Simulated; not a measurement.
# Calculated with an electronic-structure code: CsHgF3, relaxation

Launch command:

```bash
dft run input.yaml --threads 1 --pin off --max-ram 2560MiB --backend cpu --events-out ev --progress --plain --runs-dir out
```

Input:

```yaml
crystal:
  lattice:
    - [4.632148, 0.0, 0.0]
    - [0.0, 4.632148, 0.0]
    - [0.0, 0.0, 4.632148]
  atoms:
    - { symbol: Cs, position: [0.0, 0.0, 0.0] }
    - { symbol: Hg, position: [0.5, 0.5, 0.5] }
    - { symbol: F, position: [0.0, 0.5, 0.5] }
    - { symbol: F, position: [0.5, 0.0, 0.5] }
    - { symbol: F, position: [0.5, 0.5, 0.0] }
  symmetry: { tolerance: 0.0003 }
kpoints:
  mp_grid: { grid: [4, 4, 4], shift: [0, 0, 0] }
magnetization:
  spin_polarized: false
scf:
  occupations: { method: fermi_dirac }
  convergence: { dr2_threshold: 0.0001 }
  n_extra_bands: 4
hamiltonian:
  pseudopotentials: { kind: paw }
  xc: pbe
basis:
  ecutwfc: 420
output:
  forces: true
  stress: true
  eigenvalues: true
relax:
  max_steps: 40
  cell: {}
```

Origin of the cell: a database entry, scaled a little.

The smearing width isn't typed, so it takes its default of 0.1 eV.

Output (shortened):

```
Warning: scf.convergence.dr2_threshold = 1e-4 eV is looser than this run's default, which is 1e-7 eV or tighter. The error in the forces grows as the threshold's square root, so leave the key […]
Warning: relax.cell: scf.convergence.dr2_threshold = 1e-4 eV is looser than the 5e-10 eV advised for a relaxation that steers and ends on the stress (1e-10 eV for each atom of the cell: 5). W […]
The last accepted step is kept in <dir> (removed where the run ends without a failure and the disk answers)
scf.n_extra_bands = 4 over 25 filled bands (N_el = 50.0): the run solves 29 bands
Pseudopotentials: kind: paw
Pseudopotential: Cs, paw, valence charge 9, recommended cutoff 420 eV (normal), Cs.paw
Pseudopotential: Hg, paw, valence charge 20, recommended cutoff 420 eV (normal), Hg.paw
Pseudopotential: F, paw, valence charge 7, recommended cutoff 420 eV (normal), F.paw
Functional definition: PBE
  exchange = pbe_x(kappa = kappa, mu = beta*pi^2/3)
  correlation = pbe_c(beta = beta)
Crystal: 5 atoms, lattice volume = 99.391 Å³
[… 11 lines left out …]
Initial density: superposition of atomic densities (neutral atoms: chi_scale 0, normalization atom), corrected by the library's trained network
Functional: x = pbe(κ = 0.804, μ = 0.219515), c = pbe(β = 0.066725)
SCF iter   1: F=—  HF=-21910.895307 eV  Δρ=4.99e-4  dr2=8.52e-5
SCF iter   2: F=—  HF=-21910.897605 eV  Δρ=3.84e-4  dr2=6.80e-5
SCF iter   3: F=-21910.897740 eV  HF=-21910.897659 eV  Δρ=1.89e-4  dr2=1.04e-5
SCF iter   4: F=-21910.897743 eV  HF=-21910.897747 eV  Δρ=9.05e-5  dr2=5.54e-6
SCF iter   5: F=-21910.897746 eV  HF=-21910.897747 eV  Δρ=3.64e-5  dr2=9.76e-7
SCF iter   6: F=-21910.897746 eV  HF=-21910.897747 eV  Δρ=1.24e-5  dr2=1.13e-7
relax step   1: F+E_penalty+E_count = -21910.897746 eV  Δ(F+E_penalty+E_count) = +0.000e0 eV  max|allowed force component| = 0.0 eV/Å  Δτ_max = 0.0000 Å  P = +1.170 GPa  Ω = 99.391 Å³  (6 SCF iters, accepted)
relax step   2: F+E_penalty+E_count = -21910.899359 eV  Δ(F+E_penalty+E_count) = -1.612e-3 eV  max|allowed force component| = 0.0 eV/Å  Δτ_max = 0.0000 Å  P = -0.186 GPa  Ω = 101.804 Å³  ener […]
relax step   3: F+E_penalty+E_count = -21910.900339 eV  Δ(F+E_penalty+E_count) = -9.800e-4 eV  max|allowed force component| = 0.0 eV/Å  Δτ_max = 0.0000 Å  P = -0.006 GPa  Ω = 101.466 Å³  ener […]
relax step   4: F+E_penalty+E_count = -21910.905868 eV  Δ(F+E_penalty+E_count) = -5.530e-3 eV  max|allowed force component| = 0.0 eV/Å  Δτ_max = 0.0000 Å  P = +0.101 GPa  Ω = 101.466 Å³  stress off target by 1.01e-1 GPa […]
relax step   5: F+E_penalty+E_count = -21910.905494 eV  Δ(F+E_penalty+E_count) = +3.742e-4 eV  max|allowed force component| = 0.0 eV/Å  Δτ_max = 0.0000 Å  P = +0.006 GPa  Ω = 101.656 Å³  ener […]
relax step   6: F+E_penalty+E_count = -21910.905961 eV  Δ(F+E_penalty+E_count) = -4.667e-4 eV  max|allowed force component| = 0.0 eV/Å  Δτ_max = 0.0000 Å  P = +0.010 GPa  Ω = 101.656 Å³  stress off target by 1.04e-2 GPa […]
SCF 6 converged in 4 iterations: F = -21910.905961 eV  dr2 = 1.25e-8
basis re-selected at this cell: Δ(F+E_penalty+E_count) = -4.667e-4 eV, ΔP = +0.004 GPa vs the last step (what re-selecting the basis moved, of the pressure what is left beyond the Pulay corre […]
SCF converged after 4 iterations
Free energy (F): -21910.905961 eV
Harris-Foulkes:  -21910.905960 eV  (|F-HF|=7.80e-7)
Internal energy: -21910.903017 eV  (E = F + TS)
E sigma→0 (E₀):  -21910.904489 eV
Entropy (-TS):   -0.002943 eV (-0.589 meV/atom)
[… 19 lines left out …]
  atom   3  F      0.000000    -0.000000     0.000000
  atom   4  F     -0.000000     0.000000     0.000000
  atom   5  F     -0.000000    -0.000000    -0.000000
  max |Σ_I F_I| component: 0.0 eV/Å
--- Stress (GPa, compression-positive) ---
        0.010353       0.000000      -0.000000
        0.000000       0.010353       0.000000
       -0.000000       0.000000       0.010353
  P = ⅓ Tr σ = 0.0104 GPa (0.104 kbar)
--- Relaxed structure (4 steps of the walk, 4 accepted, 2 SCFs on fresh bases) ---
  F+E_penalty+E_count = -21910.905961 eV   max|allowed force component| = 0.0 eV/Å   (the final SCF, on the basis selected at the relaxed cell)
```

Caveats: no spin-orbit coupling, though heavy elements are present; settings drawn outside the advised range, so the result may not be the system's; the SCF threshold is loose for forces; the SCF threshold is looser than advised for a stress; the relaxation held the start's symmetry, so the end may be a saddle point.

It ran for 18 s of wall time on 1 CPU thread(s) of a shared host, from the program's own first density.
